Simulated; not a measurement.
Crystal: Cr.

```
Cr
1.0
     2.71400    0.00000    0.00000
    -1.35700    2.35039    0.00000
     0.00000    0.00000    4.41000
Cr
2
Direct
  0.66667 0.33333 0.75000
  0.33333 0.66667 0.25000
```

This isn't the form of Cr at room conditions, which is bcc.

Base run:

| Property | Result |
| --- | --- |
| Program | unnamed code |
| Functional | PBEsol |
| Potentials or basis | built-in PAW |
| Cutoff | 420 eV (not typed: the program's choice for these potentials) |
| k mesh | 9 × 9 × 5 |
| Occupations | fermi-dirac, width 0.05 eV |
| Spin | collinear spin, ferromagnetic start |
| Starting moments | [4.5, 4.5] μB |
| Fixed moment | 9 μB |

Its results: pressure 45.4 GPa; site moments Cr +3.91 μB.

Question: After a change of settings the same cell gave: pressure 21.1 GPa; site moments Cr +3.33 μB. Which change was it?
A. fixed moment from 9 μB to 6 μB; moments at the start from [4.5, 4.5] to [3.0, 3.0]
B. fixed moment from 9 μB to 3 μB; moments at the start from [4.5, 4.5] to [1.5, 1.5]
C. fixed moment from 9 μB to 12 μB; moments at the start from [4.5, 4.5] to [6.0, 6.0]
D. fixed moment from 9 μB to 7.5 μB; moments at the start from [4.5, 4.5] to [3.75, 3.75]

Answer: D.

Caveats: the total moment is fixed, so each spin has its own Fermi level; the PAW data sets come from PBE, with cores solved anew for the run's functional, which leaves a small shift of forces and pressure; the thresholds are loose for stress; the pressure on the cell as given is tens of GPa (some runs).

Cost: 7 timed runs behind this (PBEsol single point; inputs of 2 atoms) needed 1.4 to 2.1 s of wall time each (median 1.8 s), on 2 threads of Arm Neoverse V1. Launch command: `dft run input.yaml --threads 2 --pin off --max-ram 5632MiB --backend cpu --events-out ev --progress --plain --runs-dir out`. The hosts were shared with other jobs. The program was a development build.
